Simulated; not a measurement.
# TiPd (P4/mmm): reference runs

Reference runs on TiPd: the cell as given and a disturbed copy.

All numbers are computed with an electronic-structure code; they aren't measurements. Logs are shortened: lines on timing, memory, paths and dates and some standing lists are left out, and cuts for length are marked.

## (1) The structure

Symmetry: P4/mmm, No. 123, tetragonal system. The conventional cell has a = 2.815 Å, b = 2.815 Å, c = 3.866 Å, α = 90.00°, β = 90.00°, γ = 90.00°. Pd (site symmetry 4/mmm) has 8 Ti at 2.77 Å and 4 Pd at 2.81 Å as nearest neighbours. Around Ti (site symmetry 4/mmm) lie 8 Pd at 2.77 Å and 4 Ti at 2.81 Å.

The cell comes from a database or a generator and needn't be the stable form of this composition.

## (2) Single point, PBEsol

File input.yaml:

```yaml
crystal:
  lattice:
    - [2.81470904, 0.0, 0.0]
    - [0.0, 2.81470904, 0.0]
    - [0.0, 0.0, 3.86576424]
  atoms:
    - { symbol: Pd, position: [0.5, 0.5, 0.5] }
    - { symbol: Ti, position: [0.0, 0.0, 0.0] }
hamiltonian:
  xc: pbesol
  pseudopotentials: { kind: paw }
kpoints:
  mp_grid: { grid: [9, 9, 7] }
scf:
  occupations: { method: fermi_dirac, width: 0.05 }
output:
  forces: true
  stress: true
  eigenvalues: true
```

Potentials or basis: built-in PAW.

Launch:

```
$ dft run input.yaml --threads 2 --pin off --max-ram 5632MiB --backend cpu --events-out ev --progress --plain --runs-dir out
```

The program printed:

```text
Warning: RAYON_NUM_THREADS=2 ignored (pool sized by the plan → 2); use --threads N
Engine: dft, aarch64-unknown-linux-gnu
Pseudopotentials: kind: paw
Pseudopotential: Pd, paw, valence charge 18, recommended cutoff 420 eV (normal), Pd.paw
Pseudopotential: Ti, paw, valence charge 12, recommended cutoff 420 eV (normal), Ti.paw
Functional definition: PBEsol
  exchange = pbesol_x
  correlation = pbesol_c
Crystal: 2 atoms, lattice volume = 30.627 Å³
Basis set: ecut = 420 eV, 617 PW (Γ), exchange–correlation on 40×40×54 points (8 copies of the dense FFT grid, shifted against one another)
Bands: 19, of which v1, the nominal top of the filled ones, is band 15 counted from 1 (14 counted from 0)
Symmetry: 16 space group operations
Space group: P4/mmm (ITA 123), of the structure as read, at distance tolerance 3.1e-5 Å
k-points: 60 of 567
Non-local potential: Pd, projectors of the file, l = 0: 2, l = 1: 2, l = 2: 2, l = 3: 1
Non-local potential: Ti, projectors of the file, l = 0: 3, l = 1: 2, l = 2: 3, l = 3: 1
PAW form: soft (Blöchl's): semilocal exchange-correlation on the pseudo side does not see the compensation charge
PAW frozen core: Pd, regenerated for the run's functional, and the local potential with it (the file was generated under x = pbe(κ = 0.804, μ = 0.2195149727645171), c = pbe(β = 0.06672455060314922))
PAW frozen core: Ti, regenerated for the run's functional, and the local potential with it (the file was generated under x = pbe(κ = 0.804, μ = 0.2195149727645171), c = pbe(β = 0.06672455060314922))
PAW one-centre angular grid: Pd, 590 points (default); XC on 64 Gauss nodes
PAW one-centre angular grid: Ti, 590 points (default); XC on 64 Gauss nodes
Initial density: superposition of atomic densities (neutral atoms: chi_scale 0, normalization atom), corrected by the library's trained network
Initial wavefunctions: pseudopotential atomic-orbital guess
Functional: x = pbesol(κ = 0.804, μ = 0.12345679012345678), c = pbesol(β = 0.046)
SCF iter   1: F=—  HF=-9381.690517 eV  |F-HF|=—  |Δ(HF+E_count)|=         —  Δρ=9.16e-3  dr2=2.41e-2  ethr=1.77e-3  ⟨swp⟩=4.7  Hψ=4617  notcnv=0
preconditioner: auto → none  [metal: Δε(μ)=0.007 eV  Ē_g=4.944 eV  σ=0.050 eV  W_gap=0.03  n_scr=6 (ndim 8)  ℏωp=25.1 eV  f_vac=0.000  D(μ)=2.23/eV (n_scr^D=28)  sad-step TF]
SCF iter   2: F=—  HF=-9381.686153 eV  |F-HF|=—  |Δ(HF+E_count)|=   4.36e-3  Δρ=3.66e-3  dr2=4.71e-3  ethr=8.02e-5  ⟨swp⟩=2.2  Hψ=1992  notcnv=0  defer=1
SCF iter   3: F=—  HF=-9381.684694 eV  |F-HF|=—  |Δ(HF+E_count)|=   1.46e-3  Δρ=6.59e-4  dr2=6.90e-5  ethr=1.57e-5  ⟨swp⟩=2.0  Hψ=1777  notcnv=0  defer=1
SCF iter   4: F=—  HF=-9381.684630 eV  |F-HF|=—  |Δ(HF+E_count)|=   6.48e-5  Δρ=1.35e-4  dr2=3.64e-6  ethr=2.30e-7  ⟨swp⟩=2.1  Hψ=1910  notcnv=0  defer=1
SCF iter   5: F=—  HF=-9381.684629 eV  |F-HF|=—  |Δ(HF+E_count)|=   4.35e-7  Δρ=3.26e-5  dr2=1.20e-7  ethr=1.21e-8  ⟨swp⟩=2.0  Hψ=1744  notcnv=0  defer=1
SCF iter   6: F=-9381.684629 eV  HF=-9381.684629 eV  |F-HF|=1.92e-9  |Δ(HF+E_count)|=   7.09e-8  Δρ=5.27e-6  dr2=3.14e-9  ethr=3.33e-10  ⟨swp⟩=3.6  Hψ=3313  notcnv=0
SCF 1 converged in 6 iterations: F = -9381.684629 eV  dr2 = 3.14e-9
SCF converged after 6 iterations
Free energy (F): -9381.684629 eV
Harris-Foulkes:  -9381.684629 eV  (|F-HF|=1.92e-9)
Internal energy: -9381.666230 eV  (E = F + TS)
E sigma→0 (E₀):  -9381.675430 eV
Entropy (-TS):   -0.018399 eV (-9.199 meV/atom)
Fermi energy:    17.563996 eV
--- Per-component energies (eV) ---
  E_band       = -304.666876
  E_kinetic    = 786.242861
  E_local      = -2672.961568  (includes V_loc(G=0)·N_el)
  E_nonlocal   = 226.060825
  E_hartree    = 1094.548957
  E_xc         = -265.675933
  E_vxc        = -334.391785  (∫ρ·V_xc dr)
  E_paw        = -4706.176618  (= ΣΔE_a)
  E_vpaw       = -498.713782  (= ΣTr[D̂ρ^β])
  E_aug_tail   = 0.000339  (compensation charges beyond the density's cutoff)
  E_ewald      = -3844.147002
  E_core_change = 0.441908  (= ΣΔE_core)
  E_smearing   = -0.018399  (= −TS)
  E_closure    = 0.000000  (closes the sum)
  Σ components = -9381.684629   (vs F -9381.684629, Δ=0.00e0)
--- Forces (eV/Å), atoms counted from 1 ---
  atom   1  Pd     0.00000000     0.00000000     0.00000000
  atom   2  Ti    -0.00000000     0.00000000     0.00000000
  max |Σ_I F_I| component: 3.00e-29 eV/Å
--- Stress (GPa, compression-positive) ---
       -3.676151       0.000000       0.000000
        0.000000      -3.676151       0.000000
        0.000000       0.000000      -4.613395
  P = ⅓ Tr σ = -3.9886 GPa (-39.886 kbar)
--- Band table (eV; the first three rows and the last of 60) ---
  k-point 0: bands = ["-67.4748", "-39.2300", "-33.2561", "-33.0894", "-33.0894", "-15.6441", "-15.2947", "-15.2947", "10.2383", "12.2223", "12.3963", "14.6658", "14.6658", "15.7332", "17.0914", "18.2028", "20.2985", "20.2985", "20.5777"]
  k-point 1: bands = ["-67.4748", "-39.2304", "-33.2554", "-33.0893", "-33.0893", "-15.6507", "-15.2951", "-15.2951", "10.4812", "12.3331", "12.4482", "14.7126", "14.7126", "15.7454", "16.9789", "17.8720", "19.9839", "20.0902", "20.0902"]
  k-point 2: bands = ["-67.4747", "-39.2316", "-33.2538", "-33.0891", "-33.0891", "-15.6656", "-15.2959", "-15.2959", "11.1334", "12.5729", "12.6434", "14.8256", "14.8256", "15.7732", "16.7216", "16.7239", "19.0794", "19.6498", "19.6498"]
  k-point 59: bands = ["-67.4487", "-39.1129", "-33.2391", "-33.2388", "-33.2256", "-15.7082", "-15.7072", "-15.5645", "12.5956", "13.3056", "13.3512", "14.6885", "15.8939", "16.0348", "16.4770", "17.1934", "19.6185", "21.1469", "24.2446"]
```

Run time: 0.92 s. Hardware: 2 threads of Arm Neoverse V2, shared host; peak memory 0.31 GiB.

Results:

| Item | Value |
| --- | --- |
| Free energy | -9381.6846 eV |
| Pressure | -4.0 GPa |
| Band gap on the k mesh | none (metal or under the smearing width) |

Stress tensor (GPa, compression positive):
```
-3.68  0.00  0.00
 0.00 -3.68  0.00
 0.00  0.00 -4.61
```

Levels at points of the mesh, in eV from the Fermi level:
| k point | band 11 | band 12 | band 13 | band 14 | band 15 | band 16 | band 17 | band 18 | band 19 |
| --- | --- | --- | --- | --- | --- | --- | --- | --- | --- |
| (0.00, 0.00, 0.00) | -5.17 | -2.90 | -2.90 | -1.83 | -0.47 | 0.64 | 2.73 | 2.73 | 3.01 |

Caveat: the PAW data sets come from PBE, with cores solved anew for the run's functional, which leaves a small shift of forces and pressure.

## (3) Single point, PBEsol (atoms moved at random, drawn with an rms of 0.05 Å)

Changes to input.yaml since step 2:

```diff
@@ -6,4 +6,4 @@
   atoms:
-    - { symbol: Pd, position: [0.5, 0.5, 0.5] }
-    - { symbol: Ti, position: [0.0, 0.0, 0.0] }
+    - { symbol: Pd, position: [0.511332, 0.489166, 0.500084] }
+    - { symbol: Ti, position: [-0.004119, -0.00749, 0.019756] }
 hamiltonian:
```

Potentials or basis: built-in PAW.

Launch:

```
$ dft run input.yaml --threads 2 --pin off --max-ram 5632MiB --backend cpu --events-out ev --progress --plain --runs-dir out
```

Run time: 5.8 s. Hardware: 2 threads of Arm Neoverse V2, shared host; peak memory 0.44 GiB.

The run converged. Its results:

| Item | Value |
| --- | --- |
| Free energy | -9381.6649 eV |
| Pressure | -3.5 GPa |
| Largest force | 0.461 eV/Å |
| Band gap on the k mesh | none (metal or under the smearing width) |

Forces on the atoms (eV/Å):
```
Pd  -0.138  0.030  0.439
Ti   0.138 -0.030 -0.438
```

Stress tensor (GPa, compression positive):
```
-3.19 -0.01 -0.26
-0.01 -3.13  0.06
-0.26  0.06 -4.17
```

Levels at points of the mesh, in eV from the Fermi level:
```tsv
k point	band 11	band 12	band 13	band 14	band 15	band 16	band 17	band 18	band 19
(0.00, 0.00, 0.00)	-5.19	-2.91	-2.91	-1.85	-0.48	0.60	2.72	2.73	3.01
```

Caveat: the PAW data sets come from PBE, with cores solved anew for the run's functional, which leaves a small shift of forces and pressure.
